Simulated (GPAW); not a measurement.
Here is a GPAW 26.7.0 calculation.

Contents of run.py:

```python
import numpy as np
from ase.dft.bandgap import bandgap
from ase.io import read, write
from gpaw import GPAW, PW

atoms = read('POSCAR')
atoms.pbc = (True, True, False)

calc = GPAW(mode=PW(450),
            xc='RPBE',
            kpts={'size': (6, 4, 1), 'gamma': True},
            occupations={'name': 'fermi-dirac', 'width': 0.05},
            nbands=58,
            convergence={'density': 1e-05, 'energy': 1e-05},
            maxiter=150,
            poissonsolver={'dipolelayer': 'xy'},
            txt='gpaw.txt')
atoms.calc = calc
energy = atoms.get_potential_energy()
forces = atoms.get_forces()
calc.write('gs.gpw')
write('result.traj', atoms)
print(f'Energy: {energy:.6f} eV')
print('Forces (eV/A):')
print(forces.round(4))
print('Fermi level:', round(calc.get_fermi_level(), 4), 'eV')
print(f'Gap: {bandgap(calc)[0]:.4f} eV, direct: {bandgap(calc, direct=True)[0]:.4f} eV')

v = calc.get_electrostatic_potential().mean(axis=(0, 1))
z = np.arange(len(v)) * atoms.cell[2, 2] / len(v)
ef = calc.get_fermi_level()
np.savetxt('planar.dat', np.c_[z, v], fmt='%.4f')
below, above = np.interp([1.5, atoms.cell[2, 2] - 1.5], z, v) - ef
print(f'Work functions: bottom {below:.4f} eV, top {above:.4f} eV')
print('Dipole moment:', *calc.get_dipole_moment().round(5), 'e A')
```

Contents of POSCAR:

```
CaCl2
1.0
    4.2000000000      0.0000000000      0.0000000000
    0.0000000000      6.4300000000      0.0000000000
    0.0000000000      0.0000000000     24.0480000000
Cl Ca Cl Ca Cl Ca Cl
1 1 2 1 2 1 1
Direct
    0.5000000000      0.1750000000      0.3118762475
    0.0000000000      0.0000000000      0.3702594810
    0.5000000000      0.8250000000      0.4286427146
    0.0000000000      0.3250000000      0.4416167665
    0.5000000000      0.5000000000      0.5000000000
    0.0000000000      0.6750000000      0.5583832335
    0.5000000000      0.1750000000      0.5713572854
    0.0000000000      0.0000000000      0.6297405190
    0.5000000000      0.8250000000      0.6881237525
```

Potentials or basis: the program's PAW data sets (release 1.2.1) made for this functional, pw.

Run with:

```sh
$ OMP_NUM_THREADS=1 python run.py
```

(1) Estimate the electron affinity of the upper face.

(2) What does it give for the work function of the lower face?

(3) Predict the largest force.

Results:

(1) 2.76 eV.

(2) 5.54 eV.

(3) 0.740 eV/Å.

Caveat: the Fermi level lies in a gap.

Cost: the RPBE single point behind this (9 atoms in its input) took 5.2 min of wall time on one thread of Intel Xeon at 2.5 GHz (Skylake/Cascade Lake). The host was shared with other jobs.
